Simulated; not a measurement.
Input and command of a calculation (plane waves; scalar-relativistic PAW potentials unless the input names others):

```yaml
crystal:
  lattice:
    - [2.7846141419, 0.0, 0.0]
    - [0.0, 2.7846141419, 0.0]
    - [0.0, 0.0, 4.0221256904]
  atoms:
    - { symbol: Ti, position: [0.5, 0.5, 0.5] }
    - { symbol: Al, position: [0.0, 0.0, 0.0] }
basis:
  ecutwfc: 420
kpoints:
  mp_grid: { grid: [14, 13, 11] }
hamiltonian:
  xc: pbe
scf:
  occupations: { method: gaussian, width: 0.1 }
  max_iter: 60
output:
  forces: true
  eigenvalues: true
  stress: true
```

```bash
dft run input.yaml --threads 1 --pin off --max-ram 2560MiB --backend cpu --events-out ev --progress --plain --runs-dir out
```

Abridged log:
```
Warning: crystal.symmetry: narrowed to the stabiliser of the k-point mesh — unitary ops 16 → 8; excluded 8 operations that carry a point of the 14×13×11 mesh (shift [0, 0, 0]) off the mesh (the run samples exactly the mesh kpoints.mp_grid names, as under crystal.symmetry.detect: false, and its converged state has the mesh's symmetry, not the crystal's; ε∞, the Born charges and the force constants of a linear response (`dielectric:` by the response, `phonons.method: dfpt`) are averaged over those of the crystal's operations that the state keeps within a tolerance, where `mesh_tensors`, `unavera ...
Basis set: ecut = 420 eV, 617 PW (Γ), exchange–correlation on 40×40×54 points (8 copies of the dense FFT grid, shifted against one another)
Bands: 12, of which v1, the nominal top of the filled ones, is band 8 counted from 1 (7 counted from 0)
Symmetry: 8 space group operations
k-points: 336 of 2002
SCF iter   1: F=—  HF=-3037.965261 eV  |F-HF|=—  |Δ(HF+E_count)|=         —  Δρ=3.90e-3  dr2=4.72e-3  ethr=1.77e-3  ⟨swp⟩=4.9  Hψ=20285  notcnv=0
SCF iter   2: F=—  HF=-3037.964704 eV  |F-HF|=—  |Δ(HF+E_count)|=   5.57e-4  Δρ=2.32e-3  dr2=2.25e-3  ethr=3.15e-5  ⟨swp⟩=1.0  Hψ=6720  notcnv=0
SCF iter   3: F=—  HF=-3037.964392 eV  |F-HF|=—  |Δ(HF+E_count)|=   3.12e-4  Δρ=1.56e-4  dr2=2.45e-6  ethr=1.50e-5  ⟨swp⟩=1.8  Hψ=4636  notcnv=0
SCF iter   4: F=—  HF=-3037.964343 eV  |F-HF|=—  |Δ(HF+E_count)|=   4.86e-5  Δρ=3.74e-5  dr2=1.36e-7  ethr=1.63e-8  ⟨swp⟩=2.9  Hψ=6802  notcnv=0
SCF iter   5: F=-3037.964343 eV  HF=-3037.964343 eV  |F-HF|=1.46e-8  |Δ(HF+E_count)|=   1.11e-7  Δρ=8.42e-6  dr2=2.07e-8  ethr=9.09e-10  ⟨swp⟩=2.5  Hψ=5913  notcnv=0
SCF iter   6: F=-3037.964343 eV  HF=-3037.964343 eV  |F-HF|=5.46e-11  |Δ(HF+E_count)|=   7.13e-9  Δρ=1.39e-6  dr2=3.26e-10  ethr=1.38e-10  ⟨swp⟩=1.6  Hψ=12760  notcnv=0
SCF 1 converged in 6 iterations: F = -3037.964343 eV  dr2 = 3.26e-10
SCF converged after 6 iterations
Free energy (F): -3037.964343 eV
Harris-Foulkes:  -3037.964343 eV  (|F-HF|=5.46e-11)
Internal energy: -3037.955702 eV  (E = F + TS)
E sigma→0 (E₀):  -3037.960023 eV
Entropy (-TS):   -0.008641 eV (-4.320 meV/atom)
Fermi energy:    11.507359 eV
--- Forces (eV/Å), atoms counted from 1 ---
  atom   1  Ti     0.00000000     0.00000000     0.00000000
  atom   2  Al     0.00000000     0.00000000     0.00000000
--- Stress (GPa, compression-positive) ---
        4.858574       0.000000       0.000000
        0.000000       5.159982       0.000000
        0.000000       0.000000       4.813990
  P = ⅓ Tr σ = 4.9442 GPa (49.442 kbar)
```

One setting here is unusual or wrong in general: a mesh that breaks the symmetry (kpoints.mp_grid.grid: [14, 14, 10] → [14, 13, 11]). For this cell it did little harm to the result: the run converged in 6 SCF iterations with an energy at zero smearing 0.44 meV/atom above the reference's, pressure 4.94 GPa, largest force 0.000 eV/Å, no gap on the mesh. The program drops the symmetry operations that the mesh breaks, which leaves more k-points to solve, 336 here. The stress tensor, though, breaks the crystal's symmetry by up to 0.15 GPa, which comes from the mesh. A reference run on usual settings, whose relaxation ended at this geometry, converged, and the end of its own relaxation has pressure 4.95 GPa, largest force 0.000 eV/Å, no gap on the mesh (its cell was held, or driven to that pressure on purpose).

The run took 5.1 s on 1 thread of Intel(R) Xeon(R) Processor @ 2.70GHz, on a shared host, peak memory 0.42 GiB.